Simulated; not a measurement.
## Relaxing GaAu

Theory: DFT PBE, scalar-relativistic, plane waves, PAW. Cutoff 420 eV, Γ-centred k mesh, Gaussian smearing, no spin polarisation in the final step.

The start is a database structure of GaAu, space group Pnma (No. 62).

```
CELL_PARAMETERS angstrom
6.26700 0.00000 0.00000
0.00000 3.42100 0.00000
0.00000 0.00000 6.39700
ATOMIC_POSITIONS crystal
Ga 0.80500 0.75000 0.59000
Ga 0.19500 0.25000 0.41000
Ga 0.69500 0.25000 0.09000
Ga 0.30500 0.75000 0.91000
Au 0.99000 0.75000 0.18400
Au 0.01000 0.25000 0.81600
Au 0.51000 0.25000 0.68400
Au 0.49000 0.75000 0.31600
```

Steps on the 4×6×4 mesh (8 atoms). 6 of 6 steps are shown, and the free energy counts from the last. Trial steps that were taken back and renewals of the plane-wave basis can be among the rows.

| step | ΔF (meV/atom) | V (Å³/atom) | P (GPa) | largest force component (eV/Å) |
| --- | --- | --- | --- | --- |
| 1 | 84.8 | 17.14 | 9.74 | 0.764 |
| 2 | 12.6 | 18.63 | -1.00 | 0.263 |
| 3 | 3.7 | 18.48 | -0.69 | 0.119 |
| 4 | 1.0 | 18.35 | 0.03 | 0.070 |
| 5 | 0.6 | 18.39 | -0.14 | 0.012 |
| 6 | 0.0 | 18.39 | -0.13 | 0.012 |

A final relaxation ran on a 6×10×6 mesh. The relaxed crystal, Pnma (No. 62):

```
Ga Au
1.0
     6.17341    0.00000    0.00000
     0.00000    3.70788    0.00000
     0.00000    0.00000    6.44592
Ga Au
4 4
Direct
  0.82050 0.75000 0.57649
  0.17950 0.25000 0.42351
  0.67950 0.25000 0.07649
  0.32050 0.75000 0.92351
  0.99441 0.75000 0.18802
  0.00559 0.25000 0.81198
  0.50559 0.25000 0.68802
  0.49441 0.75000 0.31198
```

For GaAu, the volume per atom is 18.44 Å³. The density is 12.01 g/cm³ and the energy over the elements is -0.24 eV/atom. The gap on the 6×10×6 mesh is 0 eV (a metal).

The zero of energy is the elements' standard structures at the same level; no fitted shifts are applied.

The final run used a 6×10×6 mesh on its 8-atom cell and 0.10 eV smearing. The k mesh leaves about 4 meV/atom of noise in metals. Spin–orbit coupling is left out.

A structure relaxed within its symmetry needn't be a true minimum.

Cost: 3 runs of about 6.7 core-minutes in all, on Intel Xeon 6975P-C (Granite Rapids) (shared hosts).